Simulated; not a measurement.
# ZrHg₃: distorted cells

Method: DFT PBE, scalar-relativistic, plane waves, PAW.

Cutoff 420 eV; k points 10×10×10 on the computed 4-atom cell (Γ-centred); Gaussian smearing, width 0.10 eV; no spin polarisation.

Reference cell:

```
CELL_PARAMETERS angstrom
4.36520 0.00000 0.00000
0.00000 4.36520 0.00000
0.00000 0.00000 4.36520
ATOMIC_POSITIONS crystal
Zr 0.00000 0.00000 0.00000
Hg 0.00000 0.50000 0.50000
Hg 0.50000 0.00000 0.50000
Hg 0.50000 0.50000 0.00000
```

Each variant moves atoms of this cell by the vectors given, if any (Å), and then applies a symmetric strain (tensor components, Cartesian axes). The reference cell isn't relaxed at this level. Energies are per atom at zero smearing, counted from the lowest variant. Pressure is positive in compression.

1. strain (xx yy zz yz xz xy, %) 0.46 0.46 0.46 0.00 0.00 0.00
2. strain (xx yy zz yz xz xy, %) 3.04 3.04 3.04 0.00 0.00 0.00
3. strain (xx yy zz yz xz xy, %) -0.34 -0.34 -0.34 0.00 0.00 0.00

```json
{"result": "A", "ΔE (meV/atom)": "20.5", "P (GPa)": "6.60"}
{"result": "B", "ΔE (meV/atom)": "4.3", "P (GPa)": "3.94"}
{"result": "C", "ΔE (meV/atom)": "0.0", "P (GPa)": "-2.58"}
```

Task: Which variant gave which result?

Result: A is 3, B is 1, C is 2. The pressure falls as the cell grows: from the smallest volume to the largest the variants are 3, 1, 2.

Spin–orbit coupling is left out, which can shift energies with elements as heavy as these.

Cost: 3 timed runs behind this (PBE single point; inputs of 4 atoms) took 24 s of wall time each, on one thread (processor not recorded). Launch command: `dft run input.yaml --threads 1 --pin off --max-ram 1331MiB --backend cpu --events-out ev --progress --plain --runs-dir out`. The program was a development build.
